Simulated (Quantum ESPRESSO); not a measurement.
Crystal: HgS.

```xyz
2
Lattice="0.0000 2.7908 2.7908 2.7908 0.0000 2.7908 2.7908 2.7908 0.0000" Properties=species:S:1:pos:R:3 pbc="T T T"
Hg    0.0000    0.0000    0.0000
S     2.7908    2.7908    2.7908
```

Measurements of this composition are mostly on another form, of space group No. 152.

Base run:

```yaml
Program: Quantum ESPRESSO 7.5
Functional: PBEsol
Potentials_or_basis: SG15 PBE 1.2
Cutoff: 898 eV
Density_cutoff: 3592 eV
k_mesh: 8 × 8 × 8
Occupations: fermi-dirac, width 0.05 eV
Spin: no spin polarisation
```

Its results: band gap on the k mesh none (metal or under the smearing width); pressure -4.8 GPa.

After a change of settings the same cell gave: band gap on the k mesh none (metal or under the smearing width); pressure -6.8 GPa. Which change was it?
A. functional from PBEsol to SCAN; k mesh from 8 × 8 × 8 to 6 × 6 × 6
B. functional from PBEsol to LDA
C. functional from PBEsol to RPBE
D. functional from PBEsol to TPSS; k mesh from 8 × 8 × 8 to 6 × 6 × 6

B.

LDA binds more tightly than PBEsol, so the same cell stands under less pressure.

Caveats: the potentials were made for another functional, which shifts forces and pressure; spin-orbit coupling is left out, which moves the levels of the heavy elements.

Timing: 10 timed runs behind this (inputs of 2 atoms) took 76 s to 8.3 min of wall time each (median 83 s), on one thread of Arm Neoverse V1. Among them: RPBE band structure, 76 s; PBE band structure, 81 s; PBEsol band structure, 83 s; TPSS band structure, 8.3 min. The times give a sense of scale, and aren't a controlled comparison. The hosts were shared with other jobs, which can slow a run.
